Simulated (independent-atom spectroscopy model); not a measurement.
# BaBiAu: calculated X-ray and electron spectroscopy data

Density 9.449 g/cm³ (from a cell in the Crystallography Open Database); formula mass 544 g/mol; mass fractions Ba 25.3 %, Bi 38.5 %, Au 36.3 %.

**Electron mean free paths.** Computed with TPP-2M (inelastic) and free-atom Dirac partial waves (elastic, transport); the effective attenuation length for overlayers is L = λ(1 − 0.738 ω) with albedo ω = λ/(λ + λ_tr). The TPP-2M gap parameter is set to 0, which shortens the paths if the solid is an insulator. Both formulas are extrapolated above 2 keV.

TPP-2M valence count per formula unit: 18; free-electron plasmon energy 16.1 eV.

```csv
energy (eV),inelastic λ (nm),elastic (nm),transport (nm),albedo,attenuation length (nm)
100,0.551,0.310,1.33,0.292,0.432
103,0.555,0.313,1.37,0.289,0.437
200,0.727,0.407,2.21,0.247,0.594
500,1.27,0.686,2.93,0.303,0.988
672,1.57,0.803,3.47,0.311,1.21
700,1.61,0.821,3.55,0.312,1.24
2000,3.57,1.39,9.43,0.274,2.84
5000,7.47,2.27,29.6,0.202,6.36
```

**X-ray fluorescence.** Simulated primary fluorescence of a thick homogeneous sample (Sherman equation, xraylib cascade cross sections); no secondary enhancement or detector response. Only a fixed set of main lines is modelled (Kα, Kβ; from Sc Lℓ, Lη, Lα, Lβ1-4,6,15, Lγ1-3; from Gd Mα and Mβ, which are rough), and Siegbahn partners within 80 eV are merged at their weighted mean. Lines under 1 keV or 0.3 % are left out.

Conditions: 17.479 keV photons, incidence 45°, take-off 45° from the surface.

```
energy (keV)  assignment  relative intensity  depth (μm)
       2.121    Au Mα1,2                 1.7        0.52
       2.203       Au Mβ                 1.1        0.57
       2.422    Bi Mα1,2                 2.2        0.45
       2.525       Bi Mβ                 1.3        0.48
       4.465    Ba Lα1,2                 1.5        0.85
       4.827      Ba Lβ1                 1.0         1.0
       4.897    Ba Lβ3,4                0.61         1.0
       5.157   Ba Lβ2,15                0.31         1.2
       8.494       Au Lℓ                 2.8         2.4
       9.419       Bi Lℓ                 4.8         2.8
       9.628      Au Lα2                 7.0         2.9
       9.713      Au Lα1                62.7         3.0
      10.309       Au Lη                 1.2         3.2
      10.731      Bi Lα2                11.2         3.4
      10.839      Bi Lα1               100.0         3.5
      11.160      Au Lβ6                 1.0         3.6
      11.205      Au Lβ4                 4.4         3.6
      11.443      Au Lβ1                49.4         3.7
      11.583   Au Lβ2,15                16.7         3.8
      11.610      Au Lβ3                 5.3         3.8
      11.712       Bi Lη                 1.9         3.9
      12.480      Bi Lβ6                 1.5         3.5
      12.691      Bi Lβ4                 5.2         3.6
      12.976   Bi Lβ2,15                22.7         3.7
      13.024      Bi Lβ1                66.8         3.7
      13.211      Bi Lβ3                 5.9         3.8
      13.382      Au Lγ1                10.0         3.8
      13.709      Au Lγ2                 1.0         3.4
      13.807      Au Lγ3                 1.2         3.1
      15.248      Bi Lγ1                13.1         3.5
      15.582      Bi Lγ2                 1.4         3.6
      15.709      Bi Lγ3                 1.6         3.6
```

The depth is the 1/e sampling depth of each line in this geometry.

**Photon attenuation.** Computed as the mass-weighted sum of elemental attenuation coefficients from the Elam tables.

```tsv
hν (keV)	μ/ρ (cm²/g)	half-value layer (mm)	photo (%)	coherent (%)	incoherent (%)
5	594.0	0.00123	98.8	1.2	0.0
5.38	590.5	0.00124	98.8	1.2	0.0
10	142.1	0.00516	96.8	3.1	0.0
10.8	116.6	0.00629	96.4	3.5	0.0
35	16.45	0.0446	93.5	6.0	0.6
50	9.339	0.0785	92.8	6.2	1.1
59.54	5.923	0.124	90.9	7.4	1.7
80	2.764	0.265	86.5	9.8	3.7
200	0.8339	0.880	82.5	6.5	11.0
300	0.3437	2.13	68.6	7.5	23.8
```
